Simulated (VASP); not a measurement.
Crystal: LaC2.

```
La C
1.0
    -1.96700    1.96700    3.28600
     1.96700   -1.96700    3.28600
     1.96700    1.96700   -3.28600
La C
1 2
Direct
  0.00000 0.00000 0.00000
  0.40300 0.40300 0.00000
  0.59700 0.59700 0.00000
```

```yaml
Program: VASP 6.6.1
Task: relaxation of cell and atoms
Functional: PBEsol
Potentials_or_basis: VASP PAW PBE potentials, release 64 (La, C)
Cutoff: 520 eV
k_mesh: 16 × 16 × 16
Occupations: gaussian, width 0.1 eV
Spin: no spin polarisation
```

At the start: pressure -1.0 GPa; volume 16.95 Å³/atom.

Task: How do energy, volume and symmetry change on relaxing?

Result: Over 22 steps the energy falls by 9.5 meV/atom and the volume is 16.46 Å³/atom (-2.9 %); space group I4/mmm (No. 139, to 0.05 Å).

The path:
```csv
step,energy change (eV),largest force (eV/Å),pressure (GPa),volume (Å³)
1,0.0000,1.4469,-1.02,50.86
2,0.3768,5.1773,-8.42,50.05
3,-0.0174,0.1494,-2.79,50.73
4,-0.0175,0.0623,-2.69,50.74
5,-0.0264,0.0396,1.12,48.92
6,-0.0284,0.0430,-0.07,49.45
7,-0.0286,0.0756,0.08,49.40
8,-0.0286,0.0508,0.05,49.41
9,-0.0285,0.0846,-0.17,49.41
10,-0.0286,0.0003,-0.04,49.41
11,-0.0286,0.0014,-0.04,49.41
12,-0.0286,0.0436,-0.10,49.41
13,-0.0286,0.0022,-0.04,49.41
14,-0.0286,0.0003,-0.01,49.40
15,-0.0286,0.0011,-0.01,49.40
16,-0.0286,0.0021,0.01,49.39
17,-0.0286,0.0013,-0.01,49.39
18,-0.0286,0.0012,0.00,49.39
19,-0.0286,0.0010,-0.01,49.39
20,-0.0286,0.0021,0.00,49.39
21,-0.0286,0.0024,0.01,49.39
22,-0.0286,0.0012,0.00,49.39
```

Final structure:
```yaml
crystal:
  lattice:
    - [-1.94477, 1.94477, 3.26487]
    - [1.94477, -1.94477, 3.26487]
    - [1.94477, 1.94477, -3.26487]
  atoms:
    - { symbol: La, position: [0.00000, 0.00000, 0.00000] }
    - { symbol: C, position: [0.40074, 0.40074, 0.00000] }
    - { symbol: C, position: [0.59926, 0.59926, 0.00000] }
```

Caveat: the PAW data sets were made with another functional, which shifts forces and pressure a little.

Time and hardware: the PBEsol cell relaxation behind this (3 atoms in its input) took 34 min on one MPI rank of Intel Xeon 6975P-C (Granite Rapids). Command: `mpirun -np 1 vasp_std > vasp.out`. The host was shared, so the time is rough.
